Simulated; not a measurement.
# K2NaAlH6: relaxation and properties

This session takes K2NaAlH6 and sets out to relax cell and atoms, see whether it has a gap, which orbitals make up the states near it and how charge is shared and repeat the electronic structure at other levels of theory.

Method: DFT PBE, scalar-relativistic, plane waves, PAW.

**1. Starting point**

The structure is cubic, space group Fm-3m (No. 225). The conventional cell has a = 8.028 Å, b = 8.028 Å, c = 8.028 Å, α = 90.00°, β = 90.00°, γ = 90.00°. K (site symmetry -43m) is surrounded by 12 H at 2.85 Å. Na (site symmetry m-3m) has 6 H at 2.25 Å as nearest neighbours. Al (site symmetry m-3m) has 6 H at 1.76 Å as nearest neighbours. H (site symmetry 4mm) is surrounded by 1 Al at 1.76 Å and 1 Na at 2.25 Å.

Structure file:

```xyz
10
Lattice="0.0000 4.0140 4.0140 4.0140 0.0000 4.0140 4.0140 4.0140 0.0000" Properties=species:S:1:pos:R:3 pbc="T T T"
K     2.0070    2.0070    2.0070
K     6.0210    6.0210    6.0210
Na    4.0140    4.0140    4.0140
Al    0.0000    0.0000    0.0000
H     4.0140    1.7624    4.0140
H     6.2657    4.0140    4.0140
H     4.0140    6.2657    4.0140
H     1.7624    4.0140    4.0140
H     4.0140    4.0140    6.2657
H     4.0140    4.0140    1.7624
```

The structure comes from the Materials Project (structure only).

**2. A first look at the start**

File input.yaml:

```yaml
crystal:
  lattice:
    - [0.0, 4.01403315, 4.01403315]
    - [4.01403315, 0.0, 4.01403315]
    - [4.01403315, 4.01403315, 0.0]
  atoms:
    - { symbol: K, position: [0.25, 0.25, 0.25] }
    - { symbol: K, position: [0.75, 0.75, 0.75] }
    - { symbol: Na, position: [0.5, 0.5, 0.5] }
    - { symbol: Al, position: [0.0, 0.0, 0.0] }
    - { symbol: H, position: [0.21952502, 0.78047498, 0.21952502] }
    - { symbol: H, position: [0.21952502, 0.78047498, 0.78047498] }
    - { symbol: H, position: [0.78047498, 0.21952502, 0.78047498] }
    - { symbol: H, position: [0.78047498, 0.21952502, 0.21952502] }
    - { symbol: H, position: [0.78047498, 0.78047498, 0.21952502] }
    - { symbol: H, position: [0.21952502, 0.21952502, 0.78047498] }
basis:
  ecutwfc: 420
kpoints:
  mp_grid: { grid: [4, 4, 4] }
hamiltonian:
  xc: pbe
scf:
  occupations: { method: gaussian, width: 0.1 }
output:
  forces: true
  stress: true
  eigenvalues: true
```

Launch:

```console
> dft run input.yaml --threads 2 --pin off --max-ram 5120MiB --backend cpu --events-out ev --progress --plain --runs-dir out
```

Output, cut to the lines that bear on the results:

```text
Warning: RAYON_NUM_THREADS=2 ignored (pool sized by the plan → 2); use --threads N
[...]
Pseudopotentials: kind: paw
Pseudopotential: K, paw, valence charge 9, recommended cutoff 420 eV (normal), K.paw
Pseudopotential: Na, paw, valence charge 9, recommended cutoff 420 eV (normal), Na.paw
Pseudopotential: Al, paw, valence charge 3, recommended cutoff 420 eV (normal), Al.paw
Pseudopotential: H, paw, valence charge 1, recommended cutoff 420 eV (normal), H.paw
Functional definition: PBE
[...]
Crystal: 10 atoms, lattice volume = 129.352 Å³
Basis set: ecut = 420 eV, 2565 PW (Γ), exchange–correlation on 80×80×80 points (8 copies of the dense FFT grid, shifted against one another)
[...]
E sigma→0 (E₀):  -5197.155565 eV
Fermi energy:    4.053300 eV
[...]
--- Forces (eV/Å), atoms counted from 1 ---
  atom   1  K      0.00000000     0.00000000     0.00000000
  atom   2  K      0.00000000     0.00000000    -0.00000000
  atom   3  Na     0.00000000    -0.00000000     0.00000000
  atom   4  Al    -0.00000000     0.00000000    -0.00000000
  atom   5  H     -0.00000000     0.05220488     0.00000000
  atom   6  H     -0.05220488    -0.00000000    -0.00000000
  atom   7  H      0.00000000    -0.05220488    -0.00000000
  atom   8  H      0.05220488     0.00000000     0.00000000
[...]
--- Stress (GPa, compression-positive) ---
        1.161967      -0.000000       0.000000
       -0.000000       1.161967      -0.000000
        0.000000      -0.000000       1.161967
  P = ⅓ Tr σ = 1.1620 GPa (11.620 kbar)
--- Band table (eV; the first three rows and the last of 8) ---
[... band rows left out ...]
[...]
```

Wall time 1.2 s (2 threads of Arm Neoverse V1, shared host); peak memory 0.36 GiB.

From the probe: pressure 1.2 GPa, largest force 0.05 eV/Å, gap on this mesh 2.47 eV. By this gap the next run takes a mesh of 6×6×6 and a smearing of 0.02 eV.

**3. Relaxing cell and atoms**

input.yaml, as its differences from that of step 2:

```diff
@@ -19,3 +19,3 @@
 kpoints:
-  mp_grid: { grid: [4, 4, 4] }
+  mp_grid: { grid: [6, 6, 6] }
 hamiltonian:
@@ -23,3 +23,3 @@
 scf:
-  occupations: { method: gaussian, width: 0.1 }
+  occupations: { method: gaussian, width: 0.02 }
 output:
@@ -28 +28,6 @@
   eigenvalues: true
+relax:
+  adjacent_minimum: "off"
+  f_tol: 0.005
+  max_steps: 80
+  cell: { stress_tol: 0.05 }
```

Launch:

```console
> dft run input.yaml --threads 2 --pin off --max-ram 5120MiB --backend cpu --events-out ev --progress --plain --runs-dir out
```

Output:

```text
Warning: RAYON_NUM_THREADS=2 ignored (pool sized by the plan → 2); use --threads N
Engine: dft, aarch64-unknown-linux-gnu
[... 6 set-up lines as earlier in the session ...]
  parameter kappa = 0.804
  parameter beta = 0.06672455060314922
  exchange = pbe_x(kappa = kappa, mu = beta*pi^2/3)
  correlation = pbe_c(beta = beta)
Crystal: 10 atoms, lattice volume = 129.352 Å³
Basis set: ecut = 420 eV, 2565 PW (Γ), exchange–correlation on 80×80×80 points (8 copies of the dense FFT grid, shifted against one another)
Bands: 28, of which v1, the nominal top of the filled ones, is band 18 counted from 1 (17 counted from 0)
Symmetry: 48 space group operations
Space group: Fm-3m (ITA 225), of the structure as read, at distance tolerance 5.1e-5 Å
k-points: 16 of 216
Non-local potential: K, projectors of the file, l = 0: 3, l = 1: 2, l = 2: 2
Non-local potential: Na, projectors of the file, l = 0: 3, l = 1: 2, l = 2: 1
Non-local potential: Al, projectors of the file, l = 0: 2, l = 1: 2, l = 2: 1
Non-local potential: H, projectors of the file, l = 0: 2, l = 1: 1
PAW form: soft (Blöchl's): semilocal exchange-correlation on the pseudo side does not see the compensation charge
PAW one-centre angular grid: K, 110 points (default); XC on 64 Gauss nodes
PAW one-centre angular grid: Na, 110 points (default); XC on 64 Gauss nodes
PAW one-centre angular grid: Al, 110 points (default); XC on 64 Gauss nodes
PAW one-centre angular grid: H, 110 points (default); XC on 64 Gauss nodes
Initial density: superposition of atomic densities (neutral atoms: chi_scale 0, normalization atom), corrected by the library's trained network
Initial wavefunctions: pseudopotential atomic-orbital guess
Functional: x = pbe(κ = 0.804, μ = 0.2195149727645171), c = pbe(β = 0.06672455060314922)
SCF iter   1: F=—  HF=-5197.157758 eV  |F-HF|=—  |Δ(HF+E_count)|=         —  Δρ=1.65e-3  dr2=4.09e-3  ethr=1.77e-3  ⟨swp⟩=7.1  Hψ=2304  notcnv=0  defer=4
preconditioner: auto → none  [insulator: Δε(μ)=2.484 eV  Ē_g=14.008 eV  σ=0.020 eV  W_gap=1.00  n_scr=14 (ndim 8)  ℏωp=16.0 eV  f_vac=0.000  D(μ)=0.00/eV (n_scr^D=0)  ε∞_Penn≈2.3]
SCF iter   2: F=—  HF=-5197.155777 eV  |F-HF|=—  |Δ(HF+E_count)|=   1.98e-3  Δρ=6.02e-4  dr2=4.35e-4  ethr=1.14e-5  ⟨swp⟩=2.9  Hψ=945  notcnv=0  defer=40
SCF iter   3: F=—  HF=-5197.155915 eV  |F-HF|=—  |Δ(HF+E_count)|=   1.38e-4  Δρ=1.95e-4  dr2=4.43e-5  ethr=1.21e-6  ⟨swp⟩=2.5  Hψ=568  notcnv=0  defer=40
SCF iter   4: F=—  HF=-5197.155941 eV  |F-HF|=—  |Δ(HF+E_count)|=   2.58e-5  Δρ=4.32e-5  dr2=1.25e-6  ethr=1.23e-7  ⟨swp⟩=2.0  Hψ=501  notcnv=0  defer=40
iter 5 did not close the SCF: its close was put off for the readings that it lacked (scf_convergence_deferred on its scf_iter line)
SCF iter   5: F=-5197.155944 eV  HF=-5197.155944 eV  |F-HF|=2.36e-9  |Δ(HF+E_count)|=   3.01e-6  Δρ=7.39e-6  dr2=5.84e-8  ethr=3.47e-9  ⟨swp⟩=2.0  Hψ=615  notcnv=0  defer=40
SCF iter   6: F=-5197.155944 eV  HF=-5197.155944 eV  |F-HF|=4.02e-9  |Δ(HF+E_count)|=   1.93e-8  Δρ=2.03e-6  dr2=4.70e-9  ethr=1.62e-10  ⟨swp⟩=7.5  Hψ=2142  notcnv=0
SCF 1 converged in 6 iterations: F = -5197.155944 eV  dr2 = 4.70e-9
relax step   1: F+E_penalty+E_count = -5197.15594430 eV  Δ(F+E_penalty+E_count) = +0.000e0 eV  max|allowed force component| = 5.222e-2 eV/Å  Δτ_max = 0.0000 Å  P = +1.162 GPa  Ω = 129.352 Å³  (6 SCF iters, dr2 threshold 1.00e-7 eV, accepted)
Crystal: 10 atoms, lattice volume = 134.425 Å³
Basis set: ecut = 420 eV, 2685 PW (Γ), exchange–correlation on 80×80×80 points (8 copies of the dense FFT grid, shifted against one another)
Initial density: handed on by an earlier stage of this run
Initial wavefunctions: those handed on with the density
iter 1 solved again at ethr=2.75e-5 eV; its pass at ethr=3.10e-3 eV (dr2=9.90e-3 eV) is discarded
SCF iter   1: F=—  HF=-5197.170897 eV  |F-HF|=—  |Δ(HF+E_count)|=         —  Δρ=2.75e-3  dr2=9.96e-3  ethr=2.75e-5  ⟨swp⟩=2.9  Hψ=2105  notcnv=0
preconditioner: auto → Resta (q_TF=auto, 2.190 Å⁻¹)  ε∞=2.3  [insulator: Δε(μ)=2.305 eV  Ē_g=13.920 eV  σ=0.020 eV  W_gap=1.00  n_scr=26 (ndim 8)  ℏωp=15.7 eV  f_vac=0.000  D(μ)=0.00/eV (n_scr^D=0)  ε∞_Penn≈2.3]
SCF iter   2: F=—  HF=-5197.168125 eV  |F-HF|=—  |Δ(HF+E_count)|=   2.77e-3  Δρ=1.18e-3  dr2=2.08e-3  ethr=2.75e-5  ⟨swp⟩=2.6  Hψ=614  notcnv=0
SCF iter   3: F=—  HF=-5197.167566 eV  |F-HF|=—  |Δ(HF+E_count)|=   5.59e-4  Δρ=1.59e-4  dr2=2.20e-5  ethr=5.78e-6  ⟨swp⟩=2.2  Hψ=706  notcnv=0
SCF iter   4: F=—  HF=-5197.167572 eV  |F-HF|=—  |Δ(HF+E_count)|=   6.94e-6  Δρ=3.91e-5  dr2=1.56e-6  ethr=6.10e-8  ⟨swp⟩=2.6  Hψ=618  notcnv=0
SCF iter   5: F=-5197.167574 eV  HF=-5197.167574 eV  |F-HF|=3.13e-8  |Δ(HF+E_count)|=   1.30e-6  Δρ=7.70e-6  dr2=5.17e-8  ethr=2.78e-9  ⟨swp⟩=8.0  Hψ=2182  notcnv=0
SCF 2 converged in 5 iterations: F = -5197.167574 eV  dr2 = 5.17e-8
relax step   2: F+E_penalty+E_count = -5197.16757380 eV  Δ(F+E_penalty+E_count) = -1.163e-2 eV  max|allowed force component| = 4.970e-2 eV/Å  Δτ_max = 0.0120 Å  P = +0.033 GPa  Ω = 134.425 Å³  energy of the carried Pulay correction = -3.047e-3 eV  (5 SCF iters, dr2 threshold 1.00e-6 eV, accepted)
Crystal: 10 atoms, lattice volume = 134.037 Å³
iter 1 solved again at ethr=7.51e-6 eV; its pass at ethr=3.10e-3 eV (dr2=2.70e-3 eV) is discarded
SCF iter   1: F=—  HF=-5197.169142 eV  |F-HF|=—  |Δ(HF+E_count)|=         —  Δρ=1.15e-3  dr2=2.82e-3  ethr=7.51e-6  ⟨swp⟩=2.0  Hψ=1824  notcnv=0
preconditioner: auto → Resta (q_TF=auto, 2.191 Å⁻¹)  ε∞=2.3  [insulator: Δε(μ)=2.350 eV  Ē_g=13.904 eV  σ=0.020 eV  W_gap=1.00  n_scr=26 (ndim 8)  ℏωp=15.7 eV  f_vac=0.000  D(μ)=0.00/eV (n_scr^D=0)  ε∞_Penn≈2.3]
SCF iter   2: F=—  HF=-5197.168338 eV  |F-HF|=—  |Δ(HF+E_count)|=   8.04e-4  Δρ=4.49e-4  dr2=2.95e-4  ethr=7.51e-6  ⟨swp⟩=2.0  Hψ=541  notcnv=0
SCF iter   3: F=—  HF=-5197.168269 eV  |F-HF|=—  |Δ(HF+E_count)|=   6.90e-5  Δρ=6.98e-5  dr2=2.75e-6  ethr=8.19e-7  ⟨swp⟩=2.0  Hψ=529  notcnv=0
SCF iter   4: F=—  HF=-5197.168263 eV  |F-HF|=—  |Δ(HF+E_count)|=   5.48e-6  Δρ=1.11e-5  dr2=1.29e-7  ethr=4.29e-10  ⟨swp⟩=7.8  Hψ=2414  notcnv=0
SCF iter   5: F=-5197.168263 eV  HF=-5197.168263 eV  |F-HF|=1.88e-9  |Δ(HF+E_count)|=   3.71e-8  Δρ=2.26e-6  dr2=5.42e-9  ethr=3.57e-10  ⟨swp⟩=2.8  Hψ=1518  notcnv=0
SCF 3 converged in 5 iterations: F = -5197.168263 eV  dr2 = 5.42e-9
relax step   3: F+E_penalty+E_count = -5197.16826309 eV  Δ(F+E_penalty+E_count) = -6.893e-4 eV  max|allowed force component| = 3.764e-2 eV/Å  Δτ_max = 0.0109 Å  P = -0.090 GPa  Ω = 134.037 Å³  energy of the carried Pulay correction = -2.818e-3 eV  (5 SCF iters, dr2 threshold 1.54e-7 eV, accepted)
Crystal: 10 atoms, lattice volume = 134.031 Å³
iter 1 solved again at ethr=1.34e-6 eV; its pass at ethr=3.10e-3 eV (dr2=4.84e-4 eV) is discarded
SCF iter   1: F=—  HF=-5197.168933 eV  |F-HF|=—  |Δ(HF+E_count)|=         —  Δρ=4.73e-4  dr2=5.06e-4  ethr=1.34e-6  ⟨swp⟩=2.0  Hψ=1598  notcnv=0
preconditioner: auto → Resta (q_TF=auto, 2.191 Å⁻¹)  ε∞=2.3  [insulator: Δε(μ)=2.356 eV  Ē_g=13.911 eV  σ=0.020 eV  W_gap=1.00  n_scr=26 (ndim 8)  ℏωp=15.7 eV  f_vac=0.000  D(μ)=0.00/eV (n_scr^D=0)  ε∞_Penn≈2.3]
SCF iter   2: F=—  HF=-5197.168785 eV  |F-HF|=—  |Δ(HF+E_count)|=   1.48e-4  Δρ=1.81e-4  dr2=5.18e-5  ethr=1.34e-6  ⟨swp⟩=2.0  Hψ=504  notcnv=0
SCF iter   3: F=—  HF=-5197.168765 eV  |F-HF|=—  |Δ(HF+E_count)|=   2.01e-5  Δρ=2.71e-5  dr2=3.96e-7  ethr=1.44e-7  ⟨swp⟩=2.0  Hψ=527  notcnv=0
SCF iter   4: F=-5197.168765 eV  HF=-5197.168765 eV  |F-HF|=8.01e-9  |Δ(HF+E_count)|=   7.52e-8  Δρ=4.21e-6  dr2=1.58e-8  ethr=2.46e-10  ⟨swp⟩=6.8  Hψ=2096  notcnv=0
SCF 4 converged in 4 iterations: F = -5197.168765 eV  dr2 = 1.58e-8
relax step   4: F+E_penalty+E_count = -5197.16876471 eV  Δ(F+E_penalty+E_count) = -5.016e-4 eV  max|allowed force component| = 3.880e-4 eV/Å  Δτ_max = 0.0043 Å  P = -0.003 GPa  Ω = 134.031 Å³  energy of the carried Pulay correction = -2.815e-3 eV  (4 SCF iters, dr2 threshold 8.85e-8 eV, accepted)
Initial wavefunctions: pseudopotential atomic-orbital guess (no wavefunctions were taken with the density)
iter 1 solved again at ethr=1.74e-7 eV; its pass at ethr=3.10e-3 eV (dr2=6.28e-5 eV) is discarded
SCF iter   1: F=—  HF=-5197.168618 eV  |F-HF|=—  |Δ(HF+E_count)|=         —  Δρ=3.19e-4  dr2=3.95e-6  ethr=1.74e-7  ⟨swp⟩=3.8  Hψ=3561  notcnv=0
preconditioner: auto → Resta (q_TF=auto, 2.191 Å⁻¹)  ε∞=2.3  [insulator: Δε(μ)=2.354 eV  Ē_g=13.910 eV  σ=0.020 eV  W_gap=1.00  n_scr=26 (ndim 8)  ℏωp=15.7 eV  f_vac=0.000  D(μ)=0.00/eV (n_scr^D=0)  ε∞_Penn≈2.3]
SCF iter   2: F=—  HF=-5197.171025 eV  |F-HF|=—  |Δ(HF+E_count)|=   2.41e-3  Δρ=1.60e-4  dr2=9.15e-7  ethr=1.10e-8  ⟨swp⟩=2.0  Hψ=688  notcnv=0
SCF iter   3: F=—  HF=-5197.171832 eV  |F-HF|=—  |Δ(HF+E_count)|=   8.08e-4  Δρ=1.40e-5  dr2=3.07e-8  ethr=2.54e-9  ⟨swp⟩=2.0  Hψ=736  notcnv=0
SCF iter   4: F=—  HF=-5197.171838 eV  |F-HF|=—  |Δ(HF+E_count)|=   5.53e-6  Δρ=1.40e-6  dr2=3.06e-9  ethr=8.52e-11  ⟨swp⟩=2.0  Hψ=688  notcnv=0
SCF iter   5: F=—  HF=-5197.171838 eV  |F-HF|=—  |Δ(HF+E_count)|=   1.52e-9  Δρ=2.76e-7  dr2=1.14e-10  ethr=8.51e-12  ⟨swp⟩=2.0  Hψ=528  notcnv=0
SCF iter   6: F=-5197.171838 eV  HF=-5197.171838 eV  |F-HF|=7.28e-12  |Δ(HF+E_count)|=  3.25e-10  Δρ=1.14e-7  dr2=1.26e-11  ethr=1.00e-12  ⟨swp⟩=5.0  Hψ=1339  notcnv=0
SCF 5 converged in 6 iterations: F = -5197.171838 eV  dr2 = 1.26e-11
relax step   5: F+E_penalty+E_count = -5197.17183792 eV  Δ(F+E_penalty+E_count) = -3.073e-3 eV  max|allowed force component| = 4.757e-4 eV/Å  Δτ_max = 0.0000 Å  P = +0.016 GPa  Ω = 134.031 Å³  stress off target by 1.64e-2 GPa  SCF on the basis re-selected at this cell (its energy is not comparable with the rows above)  (6 SCF iters)
basis re-selected at this cell: Δ(F+E_penalty+E_count) = -3.073e-3 eV, ΔP = +0.019 GPa vs the last step (what re-selecting the basis moved, of the pressure what is left beyond the Pulay correction that the steps carried, after the strain that the cell walked since its last selection, with what the two solves' SCF thresholds leave and, on support functions, any second-order correction that the steps lacked; it is no measure of the basis error at this ecutwfc). This SCF's stress stands 1.64e-2 GPa from its target on what of the cell is left free (relax.cell.stress_tol is 5.00e-2 GPa) and its largest allowed force component is 4.76e-4 eV/Å (relax.f_tol is 5.00e-3 eV/Å): within both
SCF converged after 6 iterations
Free energy (F): -5197.171838 eV
Harris-Foulkes:  -5197.171838 eV  (|F-HF|=7.28e-12)
Internal energy: -5197.171838 eV  (E = F + TS)
E sigma→0 (E₀):  -5197.171838 eV
Fermi energy:    3.762600 eV
--- Per-component energies (eV) ---
  E_band       = -445.787149
  E_kinetic    = 736.833303
  E_local      = -2581.360740  (includes V_loc(G=0)·N_el)
  E_nonlocal   = 158.295572
  E_hartree    = 913.198741
  E_xc         = -405.198619
  E_vxc        = -481.402315  (∫ρ·V_xc dr)
  E_paw        = -2296.890355  (= ΣΔE_a)
  E_vpaw       = -104.543204  (= ΣTr[D̂ρ^β])
  E_aug_tail   = -0.007196  (compensation charges beyond the density's cutoff)
  E_ewald      = -1722.042544
  E_smearing   = -0.000000  (= −TS)
  E_closure    = -0.000000  (closes the sum)
  Σ components = -5197.171838   (vs F -5197.171838, Δ=0.00e0)
--- Forces (eV/Å), atoms counted from 1 ---
  atom   1  K      0.00000000     0.00000000     0.00000000
  atom   2  K     -0.00000000    -0.00000000    -0.00000000
  atom   3  Na     0.00000000    -0.00000000     0.00000000
  atom   4  Al     0.00000000     0.00000000     0.00000000
  atom   5  H     -0.00000000    -0.00047567    -0.00000000
  atom   6  H      0.00047567     0.00000000     0.00000000
  atom   7  H      0.00000000     0.00047567     0.00000000
  atom   8  H     -0.00047567    -0.00000000    -0.00000000
  atom   9  H      0.00000000     0.00000000     0.00047567
  atom  10  H     -0.00000000    -0.00000000    -0.00047567
  max |Σ_I F_I| component: 8.19e-18 eV/Å
--- Stress (GPa, compression-positive) ---
        0.016373       0.000000      -0.000000
       -0.000000       0.016373      -0.000000
       -0.000000       0.000000       0.016373
  P = ⅓ Tr σ = 0.0164 GPa (0.164 kbar)
--- Band table (eV; the first three rows and the last of 16) ---
  k-point 0: bands = ["-48.2950", "-26.6821", "-26.6529", "-20.2215", "-20.2215", "-20.2215", "-10.2506", "-10.2506", "-10.2506", "-10.1314", "-10.1314", "-10.1314", "-3.7136", "0.1343", "0.1343", "0.1343", "2.1797", "2.1797", "4.9394", "8.2350", "8.2350", "8.2350", "8.6763", "8.6763", "8.6763", "10.3802", "10.3802", "11.4447"]
  k-point 1: bands = ["-48.2950", "-26.6800", "-26.6547", "-20.2215", "-20.2215", "-20.2215", "-10.2489", "-10.2441", "-10.2441", "-10.1488", "-10.1408", "-10.1408", "-3.5912", "-0.0890", "0.1894", "0.1894", "2.1189", "2.1189", "5.3650", "7.9474", "8.1396", "8.2654", "8.2654", "8.9659", "8.9659", "10.1752", "10.1752", "11.3336"]
  k-point 2: bands = ["-48.2950", "-26.6745", "-26.6599", "-20.2216", "-20.2216", "-20.2215", "-10.2419", "-10.2252", "-10.2252", "-10.1868", "-10.1654", "-10.1654", "-3.3154", "-0.5131", "0.3095", "0.3095", "1.9909", "1.9909", "6.0464", "7.2318", "8.1720", "8.3997", "8.3997", "9.4336", "9.4336", "9.8675", "9.8675", "11.4996"]
  k-point 15: bands = ["-48.2950", "-26.6695", "-26.6646", "-20.2217", "-20.2216", "-20.2214", "-10.3313", "-10.3016", "-10.2463", "-10.1587", "-10.1099", "-10.1016", "-2.9967", "-0.2526", "0.0389", "0.0682", "1.2970", "2.3137", "6.7201", "7.8254", "8.3506", "8.4562", "8.5939", "8.7438", "9.5543", "9.8138", "10.5368", "10.7157"]
--- Relaxed structure (4 steps of the walk, 4 accepted, 1 SCFs on fresh bases) ---
  F+E_penalty+E_count = -5197.17183792 eV   max|allowed force component| = 4.757e-4 eV/Å   (the final SCF, on the basis selected at the relaxed cell)
  cell:  # Å, volume = 134.0311 Å³
    - [7.165366921259423e-34, 4.0618619352961085, 4.0618619352961085]
    - [4.0618619352961085, 1.0007629133358994e-33, 4.0618619352961085]
    - [4.0618619352961085, 4.0618619352961085, 2.3964171592212065e-34]
  atoms:
    - { symbol: K, position: [0.24999999999999997, 0.24999999999999997, 0.24999999999999997] }
    - { symbol: K, position: [0.75, 0.75, 0.75] }
    - { symbol: Na, position: [0.49999999999999994, 0.49999999999999994, 0.49999999999999994] }
    - { symbol: Al, position: [2.7010294433804207e-19, -5.4020588867608734e-20, 3.241235332056462e-20] }
    - { symbol: H, position: [0.2188627534558643, 0.7811372465441355, 0.2188627534558643] }
    - { symbol: H, position: [0.21886275345586415, 0.7811372465441357, 0.7811372465441357] }
    - { symbol: H, position: [0.7811372465441357, 0.21886275345586415, 0.7811372465441357] }
    - { symbol: H, position: [0.7811372465441355, 0.2188627534558643, 0.2188627534558643] }
    - { symbol: H, position: [0.7811372465441357, 0.7811372465441357, 0.21886275345586415] }
    - { symbol: H, position: [0.2188627534558643, 0.2188627534558643, 0.7811372465441355] }
```

It took 9.5 s on 2 threads of Arm Neoverse V1, shared host; peak memory 0.41 GiB.

Step by step:

| step | E - E(step 1) (eV/cell) | largest force component (eV/Å) | pressure (GPa) | volume (Å³) |
| --- | --- | --- | --- | --- |
| 1 | 0.0000 | 0.0522 | 1.16 | 129.35 |
| 2 | -0.0116 | 0.0497 | 0.03 | 134.42 |
| 3 | -0.0123 | 0.0376 | -0.09 | 134.04 |
| 4 | -0.0128 | 0.0004 | 0.00 | 134.03 |
| 5 | -0.0159 | 0.0005 | 0.02 | 134.03 |

Step 1 is the start. Step 5 repeats the geometry before it on a plane-wave basis chosen anew for that cell, so its energy need not be comparable with the rows above.

Lengths and angles in the start's conventional setting:

|  | before | after | change |
| --- | --- | --- | --- |
| a (Å) | 8.028 | 8.124 | +1.2 % |
| b (Å) | 8.028 | 8.124 | +1.2 % |
| c (Å) | 8.028 | 8.124 | +1.2 % |
| volume (Å³/atom) | 12.94 | 13.40 | +3.6 % |
| shortest distance (Å) | 1.762 | 1.778 | +0.9 % |
| space group (0.01 Å) | Fm-3m | Fm-3m | same |

The run keeps the 48 symmetry operations of the start, so it could not have lowered the symmetry.

(Part 1 of 4 ends here.)
